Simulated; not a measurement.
# TiTe (P6_3/mmc): notebook, part 3 of 3

## Step 6: Projected density of states, PBEsol+U

Contents of input.yaml:

```yaml
crystal:
  lattice:
    - [3.842, 0.0, 0.0]
    - [-1.921, 3.3272696013, 0.0]
    - [0.0, 0.0, 6.403]
  atoms:
    - { symbol: Te, position: [0.6666666667, 0.3333333333, 0.75] }
    - { symbol: Te, position: [0.3333333333, 0.6666666667, 0.25] }
    - { symbol: Ti, position: [0.0, 0.0, 0.5] }
    - { symbol: Ti, position: [0.0, 0.0, 0.0] }
hamiltonian:
  xc: pbesol
  pseudopotentials: { kind: paw }
  hubbard: { sites: [{ species: Ti, l: d, u_eff: 8.0 }] }
kpoints:
  mp_grid: { grid: [8, 8, 4] }
scf:
  occupations: { method: fermi_dirac, width: 0.05 }
  n_extra_bands: 10
output:
  forces: true
  stress: true
  eigenvalues: true
  dos: { projected: true, de: 0.05, nscf_kmesh: { grid: [12, 12, 6] } }
```

Potentials or basis: built-in PAW.

Started as:

```sh
dft run input.yaml --threads 2 --pin off --max-ram 5632MiB --backend cpu --events-out ev --progress --plain --runs-dir out
```

Output:

```text
Warning: RAYON_NUM_THREADS=2 ignored (pool sized by the plan → 2); use --threads N
Te: projections on atomic orbitals take those of the free atom [Kr] 4d10 5s2 5p4, of charge +0.00 (hamiltonian.pseudopotentials.projection_atoms); the dataset's partial waves leave at most 7.8e-6 of an orbital's norm unspanned inside its sphere
Ti: projections on atomic orbitals take those of the free atom [Ne] 3s2 3p6 3d2 4s2, of charge +0.00 (hamiltonian.pseudopotentials.projection_atoms); the dataset's partial waves leave at most 4.1e-7 of an orbital's norm unspanned inside its sphere
scf.n_extra_bands = 10 over 28 filled bands (N_el = 56.0): the run solves 38 bands
Engine: dft, x86_64-unknown-linux-gnu
Pseudopotentials: kind: paw
Pseudopotential: Te, paw, valence charge 16, recommended cutoff 420 eV (normal), Te.paw
Pseudopotential: Ti, paw, valence charge 12, recommended cutoff 420 eV (normal), Ti.paw
Functional definition: PBEsol
  exchange = pbesol_x
  correlation = pbesol_c
Crystal: 4 atoms, lattice volume = 81.852 Å³
Basis set: ecut = 420 eV, 1617 PW (Γ), exchange–correlation on 54×54×90 points (8 copies of the dense FFT grid, shifted against one another)
Bands: 38, of which v1, the nominal top of the filled ones, is band 28 counted from 1 (27 counted from 0)
Symmetry: 24 space group operations
Space group: P63/mmc (ITA 194), of the structure as read, at distance tolerance 4.3e-5 Å
k-points: 30 of 256
Non-local potential: Te, projectors of the file, l = 0: 2, l = 1: 2, l = 2: 2, l = 3: 2
Non-local potential: Ti, projectors of the file, l = 0: 3, l = 1: 2, l = 2: 3, l = 3: 1
PAW form: soft (Blöchl's): semilocal exchange-correlation on the pseudo side does not see the compensation charge
PAW frozen core: Te, regenerated for the run's functional, and the local potential with it (the file was generated under x = pbe(κ = 0.804, μ = 0.2195149727645171), c = pbe(β = 0.06672455060314922))
PAW frozen core: Ti, regenerated for the run's functional, and the local potential with it (the file was generated under x = pbe(κ = 0.804, μ = 0.2195149727645171), c = pbe(β = 0.06672455060314922))
PAW one-centre angular grid: Te, 590 points (default); XC on 64 Gauss nodes
PAW one-centre angular grid: Ti, 590 points (default); XC on 64 Gauss nodes
Initial density: superposition of atomic densities (chi_scale 0.1, normalization cell, long waves of neutral atoms under a Hubbard term (reshape's long-wave potential 0.00 eV rms, cloud 2.98 Å wide))
Initial wavefunctions: pseudopotential atomic-orbital guess
Functional: x = pbesol(κ = 0.804, μ = 0.12345679012345678), c = pbesol(β = 0.046)
[... 50 lines left out ...]
Internal energy: -18740.525641 eV  (E = F + TS)
E sigma→0 (E₀):  -18740.525641 eV
Fermi energy:    15.288368 eV
--- Per-component energies (eV) ---
  E_band       = -659.428242
  E_kinetic    = 924.260787
  E_local      = -3600.356950  (includes V_loc(G=0)·N_el)
  E_nonlocal   = -586.976126
  E_hartree    = 2090.016650
  E_xc         = -446.887626
  E_vxc        = -460.255618  (∫ρ·V_xc dr)
  E_hubbard    = 6.112086  (on-site DFT+U / exact-exchange correction)
  E_vhub       = -9.548363  (the Hubbard potential's part of the band-sum identity)
  E_paw        = -11218.793894  (= ΣΔE_a)
  E_vpaw       = -1106.584277  (= ΣTr[D̂ρ^β])
  E_aug_tail   = -0.000200  (compensation charges beyond the density's cutoff)
  E_ewald      = -5908.928768
  E_core_change = 1.028399  (= ΣΔE_core)
  E_smearing   = -0.000000  (= −TS)
  E_closure    = 0.000000  (closes the sum)
  Σ components = -18740.525641   (vs F -18740.525641, Δ=0.00e0)
--- Forces (eV/Å), atoms counted from 1 ---
  atom   1  Te    -0.00000000    -0.00000000     0.00000000
  atom   2  Te     0.00000000     0.00000000    -0.00000000
  atom   3  Ti     0.00000000    -0.00000000     0.00000000
  atom   4  Ti     0.00000000    -0.00000000    -0.00000000
  max |Σ_I F_I| component: 5.78e-19 eV/Å
--- Stress (GPa, compression-positive) ---
       31.724867       0.000000       0.000000
        0.000000      31.724867       0.000000
        0.000000       0.000000      31.054335
  P = ⅓ Tr σ = 31.5014 GPa (315.014 kbar)
--- Band table (eV; the first three rows and the last of 30) ---
  k-point 0: bands = ["-42.8069", "-42.8043", "-22.2258", "-22.2258", "-22.2152", "-22.2152", "-22.2142", "-22.2142", "-22.1995", "-22.1995", "-22.1938", "-22.1883", "-19.7210", "-19.7210", "-19.7035", "-19.7035", "-18.2390", "-18.0645", "0.7739", "2.6591", "6.8941", "9.6576", "11.9947", "11.9947", "13.7687", "14.0164", "14.0164", "14.1484", "16.4453", "16.4453", "17.2444", "17.2444", "17.6124", "18.8106", "18.8106", "19.1376", "19.9710", "19.9710"]
  k-point 1: bands = ["-42.8040", "-42.8028", "-22.2254", "-22.2254", "-22.2203", "-22.2203", "-22.2084", "-22.2084", "-22.2003", "-22.2003", "-22.1931", "-22.1892", "-19.7184", "-19.7184", "-19.7060", "-19.7060", "-18.2161", "-18.0923", "0.9716", "2.2501", "7.5316", "9.5716", "12.1854", "12.1854", "13.1300", "13.5080", "13.5080", "13.5776", "17.0829", "17.0829", "17.3703", "17.3703", "18.1625", "18.5202", "18.5202", "19.5967", "19.5967", "20.0283"]
  k-point 2: bands = ["-42.8014", "-42.8014", "-22.2239", "-22.2239", "-22.2239", "-22.2239", "-22.2033", "-22.2033", "-22.2033", "-22.2033", "-22.1913", "-22.1913", "-19.7121", "-19.7121", "-19.7121", "-19.7121", "-18.1566", "-18.1566", "1.5215", "1.5215", "8.8059", "8.8059", "12.7304", "12.7304", "12.7304", "12.7304", "12.8528", "12.8528", "17.6365", "17.6365", "17.6365", "17.6365", "18.6795", "18.6795", "18.6795", "18.6795", "19.2369", "19.2369"]
  k-point 29: bands = ["-42.7953", "-42.7953", "-22.2296", "-22.2296", "-22.2227", "-22.2227", "-22.2015", "-22.2015", "-22.1976", "-22.1976", "-22.1827", "-22.1827", "-19.7540", "-19.7540", "-19.7345", "-19.7345", "-18.1348", "-18.1348", "3.0535", "3.0535", "8.7954", "8.7954", "9.6654", "9.6654", "11.6336", "11.6336", "12.2507", "12.2507", "16.8253", "16.8253", "17.6685", "17.6685", "18.2654", "18.2654", "19.4613", "19.4613", "20.1274", "20.1274"]
Occupation matrices written to <dir>
```

Run time: 20 s. Hardware: 2 threads of Intel Xeon Platinum 8259CL at 2.50GHz (Skylake/Cascade Lake), shared host; peak memory 0.55 GiB.

Results:

| Quantity | Value |
| --- | --- |
| Free energy | -18740.5256 eV |
| Pressure | 31.5 GPa |
| Band gap on the k mesh | 2.30 eV, direct |

Levels at points of the mesh, in eV from the valence-band top:
| k point | band 25 | band 26 | band 27 | band 28 | band 29 | band 30 | band 31 | band 32 |
| --- | --- | --- | --- | --- | --- | --- | --- | --- |
| (0.00, 0.00, 0.00) | -0.38 | -0.13 | -0.13 | 0.00 | 2.30 | 2.30 | 3.10 | 3.10 |
| (0.00, 0.00, -0.50) | -1.42 | -1.42 | -1.30 | -1.30 | 3.49 | 3.49 | 3.49 | 3.49 |
| (0.00, -0.50, 0.00) | -3.33 | -2.41 | -2.10 | -0.70 | 2.47 | 3.14 | 3.24 | 3.80 |
| (0.00, -0.50, -0.50) | -2.25 | -2.25 | -1.64 | -1.64 | 2.98 | 2.98 | 3.26 | 3.26 |

States per cell in windows of 1 eV (zero at the valence-band top; states under -8 eV left out):
| from (eV) | total | Ti 3d | Te 5p | Ti 4s | Te 5s | Ti 3s | Ti 3p |
| --- | --- | --- | --- | --- | --- | --- | --- |
| -8.0 | 0.01 | 0.00 | 0.01 | 0.00 | 0.00 | 0.00 | 0.00 |
| -7.0 | 0.40 | 0.08 | 0.22 | 0.07 | 0.01 | 0.01 | 0.00 |
| -6.0 | 2.29 | 0.41 | 1.45 | 0.28 | 0.08 | 0.04 | 0.02 |
| -5.0 | 2.69 | 0.90 | 1.58 | 0.08 | 0.05 | 0.01 | 0.03 |
| -4.0 | 2.30 | 0.81 | 1.33 | 0.05 | 0.04 | 0.01 | 0.02 |
| -3.0 | 3.94 | 1.06 | 2.67 | 0.09 | 0.03 | 0.01 | 0.01 |
| -2.0 | 2.30 | 0.88 | 1.33 | 0.04 | 0.01 | 0.00 | 0.01 |
| -1.0 | 2.08 | 1.12 | 0.89 | 0.03 | 0.01 | 0.00 | 0.00 |
| 0.0 | 0.00 | 0.00 | 0.00 | 0.00 | 0.00 | 0.00 | 0.00 |
| 1.0 | 0.00 | 0.00 | 0.00 | 0.00 | 0.00 | 0.00 | 0.00 |
| 2.0 | 2.91 | 2.11 | 0.07 | 0.25 | 0.04 | 0.00 | 0.00 |
| 3.0 | 5.63 | 4.37 | 0.18 | 0.34 | 0.07 | 0.01 | 0.00 |
| 4.0 | 6.11 | 4.26 | 0.37 | 0.45 | 0.17 | 0.01 | 0.00 |
| 5.0 | 4.02 | 2.01 | 0.45 | 0.22 | 0.11 | 0.01 | 0.00 |
| 6.0 | 1.24 | 0.32 | 0.13 | 0.14 | 0.04 | 0.01 | 0.00 |
| 7.0 | 0.09 | 0.02 | 0.01 | 0.01 | 0.00 | 0.00 | 0.00 |

Eigenvalues of the final occupation matrices:
```
  site  spin  trace               eigenvalues
site 1     1   1.36  0.04 0.04 0.16 0.16 0.96
site 2     1   1.36  0.04 0.04 0.16 0.16 0.96
```

Caveat: the magnetic or orbital state may not be the lowest; the pressure on the cell as given is tens of GPa; spin-orbit coupling is left out, which moves the levels of the heavy elements; the PAW data sets come from PBE, with cores solved anew for the run's functional, which leaves a small shift of forces and pressure; the U is typed as a test and isn't derived for this compound; the density of states is complete only up to the lowest level of the last band computed.
